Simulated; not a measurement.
**LaSe (rocksalt): from the first guess to the electronic structure**

Task: find the zero-pressure cell of LaSe (rocksalt) and describe its electrons.

Program: an electronic-structure code. Level of theory: DFT PBE, scalar-relativistic, plane waves, PAW. These are calculated values, not measurements.

3 further runs of the same task are left out: 3 that didn't finish.

**Experimental background.**

“Elastic constants and high-pressure structural transitions in lanthanum monochalcogenides from experiment and theory”, 2007, arxiv:cond-mat/0701778 reports, for a powder of LaSe: lattice constant a 6.067 Å.

How close the calculation comes is told below.

**1. The system as given**

Symmetry: Fm-3m, No. 225, cubic system. Conventional cell: a = 6.068 Å, b = 6.068 Å, c = 6.068 Å, α = 90.00°, β = 90.00°, γ = 90.00°. La (site symmetry m-3m) has 6 Se at 3.03 Å as nearest neighbours. Se (site symmetry m-3m) is surrounded by 6 La at 3.03 Å.

Structure file:

```
La Se
1.0
     0.00000    3.03405    3.03405
     3.03405    0.00000    3.03405
     3.03405    3.03405    0.00000
La Se
1 1
Direct
  0.50000 0.50000 0.50000
  0.00000 0.00000 0.00000
```

**2. At the starting volume**

input.yaml reads:

```yaml
crystal:
  lattice:
    - [0.0, 3.0340465809, 3.0340465809]
    - [3.0340465809, 0.0, 3.0340465809]
    - [3.0340465809, 3.0340465809, 0.0]
  atoms:
    - { symbol: La, position: [0.5, 0.5, 0.5] }
    - { symbol: Se, position: [0.0, 0.0, 0.0] }
basis:
  ecutwfc: 420
  ecutrho_ratio: 4
kpoints:
  mp_grid: { grid: [10, 10, 10] }
hamiltonian:
  xc: pbe
scf:
  occupations: { method: gaussian, width: 0.05 }
output:
  forces: true
  stress: true
  eigenvalues: true
```

Command:

```bash
$ dft run input.yaml --threads 2 --pin off --max-ram 3072MiB --backend cpu --events-out ev --progress --plain --runs-dir out
```

What it wrote (excerpt; [...] marks lines left out):

```text
Warning: RAYON_NUM_THREADS=2 ignored (pool sized by the plan → 2); use --threads N
[...]
Pseudopotentials: kind: paw
Pseudopotential: La, paw, valence charge 11, recommended cutoff 420 eV (normal), La.paw
Pseudopotential: Se, paw, valence charge 16, recommended cutoff 420 eV (normal), Se.paw
Functional definition: PBE
[...]
Crystal: 2 atoms, lattice volume = 55.859 Å³
Basis set: ecut = 420 eV, 1067 PW (Γ), exchange–correlation on 60×60×60 points (8 copies of the dense FFT grid, shifted against one another)
Bands: 18, of which v1, the nominal top of the filled ones, is band 14 counted from 1 (13 counted from 0)
Symmetry: 48 space group operations
Space group: Fm-3m (ITA 225), of the structure as read, at distance tolerance 3.8e-5 Å
k-points: 47 of 1000
[...]
SCF iter   1: F=—  HF=-11723.153632 eV  |F-HF|=—  |Δ(HF+E_count)|=         —  Δρ=1.35e-3  dr2=9.72e-4  ethr=1.77e-3  ⟨swp⟩=4.0  Hψ=3393  notcnv=0
[...]
SCF iter   6: F=-11723.152934 eV  HF=-11723.152934 eV  |F-HF|=1.89e-9  |Δ(HF+E_count)|=   9.66e-8  Δρ=3.10e-6  dr2=2.44e-9  ethr=1.75e-10  ⟨swp⟩=4.0  Hψ=3587  notcnv=0
[...]
SCF converged after 6 iterations
Free energy (F): -11723.152934 eV
[...]
E sigma→0 (E₀):  -11723.152456 eV
Entropy (-TS):   -0.000955 eV (-0.477 meV/atom)
Fermi energy:    12.174456 eV
[...]
--- Forces (eV/Å), atoms counted from 1 ---
  atom   1  La     0.00000000    -0.00000000     0.00000000
  atom   2  Se    -0.00000000     0.00000000    -0.00000000
[...]
--- Stress (GPa, compression-positive) ---
        1.348401       0.000000      -0.000000
        0.000000       1.348401      -0.000000
        0.000000      -0.000000       1.348401
  P = ⅓ Tr σ = 1.3484 GPa (13.484 kbar)
--- Band table (eV; the first three rows and the last of 47) ---
  k-point 0: bands = ["-36.3263", "-36.3263", "-36.3173", "-36.3173", "-36.3173", "-21.1176", "-4.7071", "-4.7071", "-4.7071", "-1.9948", "9.1968", "9.1968", "9.1968", "12.2724", "12.2724", "12.2724", "13.1596", "13.1596"]
[...]
```

Wall time 2.8 s (2 threads of Arm Neoverse N1, shared host); peak memory 0.36 GiB.

Result: volume 27.930 Å³/atom, pressure 1.35 GPa, metallic.

**3. Next volume: 28.181 Å³/atom**

Changes to input.yaml since step 2:

```diff
@@ -2,5 +2,5 @@
   lattice:
-    - [0.0, 3.0340465809, 3.0340465809]
-    - [3.0340465809, 0.0, 3.0340465809]
-    - [3.0340465809, 3.0340465809, 0.0]
+    - [0.0, 3.0431108364, 3.0431108364]
+    - [3.0431108364, 0.0, 3.0431108364]
+    - [3.0431108364, 3.0431108364, 0.0]
   atoms:
```

Command:

```bash
$ dft run input.yaml --threads 2 --pin off --max-ram 3072MiB --backend cpu --events-out ev --progress --plain --runs-dir out
```

What it wrote (excerpt; [...] marks lines left out):

```text
Warning: RAYON_NUM_THREADS=2 ignored (pool sized by the plan → 2); use --threads N
[...]
[... 4 set-up lines as earlier in the session ...]
[...]
Crystal: 2 atoms, lattice volume = 56.362 Å³
Basis set: ecut = 420 eV, 1067 PW (Γ), exchange–correlation on 60×60×60 points (8 copies of the dense FFT grid, shifted against one another)
Bands: 18, of which v1, the nominal top of the filled ones, is band 14 counted from 1 (13 counted from 0)
[... 2 set-up lines as earlier in the session ...]
k-points: 47 of 1000
[...]
SCF iter   1: F=—  HF=-11723.156916 eV  |F-HF|=—  |Δ(HF+E_count)|=         —  Δρ=1.36e-3  dr2=9.87e-4  ethr=1.77e-3  ⟨swp⟩=4.0  Hψ=3382  notcnv=0
[...]
SCF iter   6: F=-11723.156124 eV  HF=-11723.156124 eV  |F-HF|=2.21e-9  |Δ(HF+E_count)|=   1.25e-7  Δρ=2.91e-6  dr2=2.06e-9  ethr=2.28e-10  ⟨swp⟩=4.0  Hψ=3619  notcnv=0
[...]
SCF converged after 6 iterations
Free energy (F): -11723.156124 eV
[...]
E sigma→0 (E₀):  -11723.155641 eV
Entropy (-TS):   -0.000968 eV (-0.484 meV/atom)
Fermi energy:    12.057252 eV
[...]
--- Forces (eV/Å), atoms counted from 1 ---
  atom   1  La     0.00000000    -0.00000000    -0.00000000
  atom   2  Se    -0.00000000     0.00000000    -0.00000000
[...]
--- Stress (GPa, compression-positive) ---
        0.692532       0.000000       0.000000
        0.000000       0.692532      -0.000000
        0.000000       0.000000       0.692532
  P = ⅓ Tr σ = 0.6925 GPa (6.925 kbar)
--- Band table (eV; the first three rows and the last of 47) ---
  k-point 0: bands = ["-36.4451", "-36.4451", "-36.4363", "-36.4363", "-36.4363", "-21.2639", "-4.8536", "-4.8536", "-4.8536", "-2.0965", "9.0787", "9.0787", "9.0787", "12.1569", "12.1569", "12.1569", "13.0326", "13.0326"]
[...]
```

Wall time 2.7 s (2 threads of Arm Neoverse N1, shared host); peak memory 0.36 GiB.

This gives: volume 28.181 Å³/atom, pressure 0.69 GPa, a metal on this mesh.

**4. Volume 28.460 Å³/atom**

Changes to input.yaml since step 3:

```diff
@@ -2,5 +2,5 @@
   lattice:
-    - [0.0, 3.0431108364, 3.0431108364]
-    - [3.0431108364, 0.0, 3.0431108364]
-    - [3.0431108364, 3.0431108364, 0.0]
+    - [0.0, 3.0531266833, 3.0531266833]
+    - [3.0531266833, 0.0, 3.0531266833]
+    - [3.0531266833, 3.0531266833, 0.0]
   atoms:
```

Command:

```bash
$ dft run input.yaml --threads 2 --pin off --max-ram 3072MiB --backend cpu --events-out ev --progress --plain --runs-dir out
```

What it wrote (excerpt; [...] marks lines left out):

```text
Warning: RAYON_NUM_THREADS=2 ignored (pool sized by the plan → 2); use --threads N
[...]
[... 4 set-up lines as earlier in the session ...]
[...]
Crystal: 2 atoms, lattice volume = 56.920 Å³
Basis set: ecut = 420 eV, 1139 PW (Γ), exchange–correlation on 60×60×60 points (8 copies of the dense FFT grid, shifted against one another)
Bands: 18, of which v1, the nominal top of the filled ones, is band 14 counted from 1 (13 counted from 0)
[... 2 set-up lines as earlier in the session ...]
k-points: 47 of 1000
[...]
SCF iter   1: F=—  HF=-11723.158189 eV  |F-HF|=—  |Δ(HF+E_count)|=         —  Δρ=1.38e-3  dr2=1.01e-3  ethr=1.77e-3  ⟨swp⟩=4.0  Hψ=3365  notcnv=0
[...]
SCF iter   6: F=-11723.157319 eV  HF=-11723.157319 eV  |F-HF|=4.30e-9  |Δ(HF+E_count)|=   1.86e-7  Δρ=4.26e-6  dr2=4.01e-9  ethr=3.70e-10  ⟨swp⟩=6.4  Hψ=3877  notcnv=0
[...]
SCF converged after 6 iterations
Free energy (F): -11723.157319 eV
[...]
E sigma→0 (E₀):  -11723.156827 eV
Entropy (-TS):   -0.000984 eV (-0.492 meV/atom)
Fermi energy:    11.929028 eV
[...]
--- Forces (eV/Å), atoms counted from 1 ---
  atom   1  La     0.00000000     0.00000000    -0.00000000
  atom   2  Se    -0.00000000     0.00000000    -0.00000000
[...]
--- Stress (GPa, compression-positive) ---
        0.000152       0.000000       0.000000
        0.000000       0.000152       0.000000
        0.000000       0.000000       0.000152
  P = ⅓ Tr σ = 0.0002 GPa (0.002 kbar)
--- Band table (eV; the first three rows and the last of 47) ---
  k-point 0: bands = ["-36.5749", "-36.5749", "-36.5663", "-36.5663", "-36.5663", "-21.4240", "-5.0139", "-5.0139", "-5.0139", "-2.2073", "8.9500", "8.9500", "8.9500", "12.0305", "12.0305", "12.0305", "12.8938", "12.8938"]
[...]
```

It took 2.7 s on 2 threads of Arm Neoverse N1, shared host; peak memory 0.36 GiB.

Read off: volume 28.460 Å³/atom, pressure 0.00 GPa, a metal on this mesh.

**5. The way to zero pressure**

```csv
step,level,mesh,relaxed,volume (Å³/atom),pressure (GPa)
2,PBE,10×10×10,nothing,27.930,1.35
3,PBE,10×10×10,nothing,28.181,0.69
4,PBE,10×10×10,nothing,28.460,0.00
```

The cell before and after:

| cell as typed | before | after | change |
| --- | --- | --- | --- |
| a (Å) | 4.291 | 4.318 | +0.6 % |
| b (Å) | 4.291 | 4.318 | +0.6 % |
| c (Å) | 4.291 | 4.318 | +0.6 % |
| volume (Å³/atom) | 27.930 | 28.460 | +1.9 % |
| shortest distance (Å) | 3.034 | 3.053 | +0.6 % |
| space group | Fm-3m | Fm-3m | same |

**6. The electronic structure**

Changes to input.yaml since step 4:

```diff
@@ -13,2 +13,7 @@
   mp_grid: { grid: [10, 10, 10] }
+  band_path:
+    path:
+      - [[0.0, 0.0, 0.0], [0.5, 0.0, 0.5], [0.625, 0.25, 0.625]]
+      - [[0.375, 0.375, 0.75], [0.0, 0.0, 0.0], [0.5, 0.5, 0.5], [0.5, 0.25, 0.75], [0.5, 0.0, 0.5]]
+    npoints: 14
 hamiltonian:
@@ -17,2 +22,3 @@
   occupations: { method: gaussian, width: 0.05 }
+  n_extra_bands: 12
 output:
@@ -21 +27,9 @@
   eigenvalues: true
+  populations: true
+  hubbard: { sites: [{ species: La, l: f }] }
+  dos: { projected: true, de: 0.02, nscf_kmesh: { grid: [15, 15, 15] } }
+  bader: true
+  write_density: true
+  write_potential: true
+  elf: true
+  volumetric_format: npy
```

Command:

```bash
$ dft run input.yaml --threads 2 --pin off --max-ram 3072MiB --backend cpu --events-out ev --progress --plain --runs-dir out
```

What it wrote (excerpt; [...] marks lines left out):

```text
Warning: RAYON_NUM_THREADS=2 ignored (pool sized by the plan → 2); use --threads N
La: projections on atomic orbitals take those of the free atom [Kr 4d10] 4f0 5s2 5p6 5d1 6s2, of charge +0.00 (hamiltonian.pseudopotentials.projection_atoms); the dataset's partial waves leave at most 1.9e-5 of an orbital's norm unspanned inside its sphere
scf.n_extra_bands = 12 over 14 filled bands (N_el = 27.0): the run solves 26 bands
[...]
[... 4 set-up lines as earlier in the session ...]
[...]
Crystal: 2 atoms, lattice volume = 56.920 Å³
Basis set: ecut = 420 eV, 1139 PW (Γ), exchange–correlation on 60×60×60 points (8 copies of the dense FFT grid, shifted against one another)
[...]
  atom   2  Se    -0.00000000     0.00000000     0.00000000
[...]
--- Stress (GPa, compression-positive) ---
        0.000239       0.000000       0.000000
        0.000000       0.000239      -0.000000
        0.000000      -0.000000       0.000239
  P = ⅓ Tr σ = 0.0002 GPa (0.002 kbar)
--- Band table (eV; the first three rows and the last of 47) ---
[... band rows left out ...]
[...]
--- Löwdin populations: 2 sites ---
  site symbol       q [e]
     0     La     10.7712
     1     Se     16.1781
  spilling = 0.001878 (of n_electrons = 27.000000)
--- Bader charges: 2 sites ---
  site symbol  charge [e]  shift [e]
     0     La      1.4602     0.0000
     1     Se     -1.4602     0.0000
  estimated error of the sums over rays = 4.8e-4 e
--- Occupation matrices: 1 shell (Löwdin-built; ε = 2.00e-2, provisional) ---
  La0 f_4F: site group Oh (m-3m)
  La0 f_4F -      Tr n = 0.1257  λ = 0.012 0.012 0.012 0.014 0.025 0.025 0.025  [7× z3 0.14 (T1u 0.43) T1u(0.43)]
  Tr n, λ and their labels are of the run-group-symmetrised matrices; stabiliser: 96 of 96 elements of G0×{1,Θ} (closed), max defect 1.2e-16 at τ = 4.2e-3
```

It took 15 s on 2 threads of Arm Neoverse N1, shared host; peak memory 0.39 GiB.

Read off: volume 28.460 Å³/atom, pressure 0.00 GPa, metallic.

Levels next to the Fermi level at the named points, in eV from the Fermi level:

```csv
point,filled,empty
Γ,-2.98 -2.98 -2.98,0.10 0.10 0.10
X,-3.18 -3.18 -1.74,1.34 1.35 1.44
U,-3.83 -3.82 -0.47,1.18 1.27 1.40
K,-3.83 -3.82 -0.47,1.18 1.27 1.40
L,-5.59 -4.45 -4.45,0.87 1.21 1.21
W,-4.49 -3.76 -3.76,0.41 0.41 1.40
```

Bands that cross the Fermi level on the path (counted from 0), with the number of crossings: 13: 5.

The density of states, summed over windows 1 eV wide (Fermi level at zero):

```csv
from,to,total,La 4f,Se 4p,La 5d
-7,-6,0.00,0.00,0.00,0.00
-6,-5,0.38,0.00,0.23,0.08
-5,-4,2.58,0.03,1.75,0.57
-4,-3,3.03,0.09,2.29,0.51
-3,-2,0.01,0.00,0.01,0.00
-2,-1,0.15,0.01,0.01,0.14
-1,0,0.77,0.10,0.05,0.59
0,1,1.75,0.68,0.06,0.90
1,2,12.52,11.31,0.06,0.90
```

The projection uses the shells of the potentials' files: it has no valence p orbitals on La, so such weight is missing from the shares.

The maps below are laid out on this run's own conventional cell (a, b, c = 6.106, 6.106, 6.106 Å).

Density in a lattice plane of the grid's cell (edges 6.11 and 6.11 Å, at 0.000 of the third edge), which holds La and Se.

Ten even steps from '0' (0.06 e/Å³) to '9' (45.31 e/Å³):
```
420000000000000000000002
000000000000000000000000
000000000000000000000000
000000000000000000000000
000000000000000000000000
000000000000000000000000
000000000000000000000000
000000000000000000000000
000000000002420000000000
000000000015951000000000
000000000002420000000000
000000000000000000000000
000000000000000000000000
000000000000000000000000
000000000000000000000000
000000000000000000000000
000000000000000000000000
000000000000000000000000
420000000000000000000002
951000000000000000000015
```
Columns run along the first of these edges and rows up along the second, over one cell in 24 and 20 even steps from the bottom left corner. Atoms in the plane (fractional): La at (0.00, 0.50), La at (0.50, 0.00), Se at (0.00, 0.00), Se at (0.50, 0.50).

ELF in the same plane.

Values, 12 rows by 12 columns:
```
0.57 0.75 0.73 0.16 0.56 0.81 0.56 0.81 0.56 0.16 0.73 0.75
0.76 0.73 0.57 0.13 0.16 0.56 0.69 0.56 0.16 0.13 0.57 0.73
0.18 0.16 0.13 0.10 0.13 0.16 0.18 0.16 0.13 0.10 0.13 0.16
0.69 0.56 0.16 0.13 0.57 0.73 0.76 0.73 0.57 0.13 0.16 0.56
0.56 0.81 0.56 0.16 0.73 0.75 0.57 0.75 0.73 0.16 0.56 0.81
0.02 0.56 0.69 0.18 0.76 0.57 0.09 0.57 0.76 0.18 0.69 0.56
0.56 0.81 0.56 0.16 0.73 0.75 0.57 0.75 0.73 0.16 0.56 0.81
0.69 0.56 0.16 0.13 0.57 0.73 0.76 0.73 0.57 0.13 0.16 0.56
0.18 0.16 0.13 0.10 0.13 0.16 0.18 0.16 0.13 0.10 0.13 0.16
0.76 0.73 0.57 0.13 0.16 0.56 0.69 0.56 0.16 0.13 0.57 0.73
0.57 0.75 0.73 0.16 0.56 0.81 0.56 0.81 0.56 0.16 0.73 0.75
0.09 0.57 0.76 0.18 0.69 0.56 0.02 0.56 0.69 0.18 0.76 0.57
```
Columns run along the first of these edges and rows up along the second, over one cell in 12 and 12 even steps from the bottom left corner. Atoms in the plane (fractional): La at (0.00, 0.50), La at (0.50, 0.00), Se at (0.00, 0.00), Se at (0.50, 0.50).

Both are smooth fields of the valence electrons: close to the nuclei they are not physical.

Outside the cores ELF peaks at 0.79 in the shell around Se, 0.9 Å from Se.

**7. Results**

| quantity | value |
| --- | --- |
| space group | Fm-3m (No. 225) |
| conventional cell | a = 6.106 Å, b = 6.106 Å, c = 6.106 Å, α = 90.00°, β = 90.00°, γ = 90.00° |
| volume | 28.460 Å³/atom |
| pressure | 0.00 GPa |
| gap | none (metal) |
| states at the Fermi level | 1.5 per eV per cell |
| Bader charges | La +1.46; Se -1.46 e |
| highest ELF outside the cores | 0.79, about 0.9 Å from Se |

In words: Over the 3 runs shown the cell moved from 27.93 to 28.46 Å³/atom, a change of +1.9 %, where the pressure is zero within 0.01 GPa. There is no gap at this level of theory; the largest share of the states at the Fermi level is La 5d (69 % of the projected weight, then La 4f with 24 %). La gives up the most charge, +1.46 e by Bader's partition. A measured lattice constant a of LaSe is 6.067 Å (powder; “Elastic constants and high-pressure structural transitions in lanthanum monochalcogenides from experiment and theory”, 2007, arxiv:cond-mat/0701778); the calculated 6.106 Å misses it by +0.6 %. The calculation is for 0 K without zero-point motion. Spin polarisation wasn't allowed in this run.
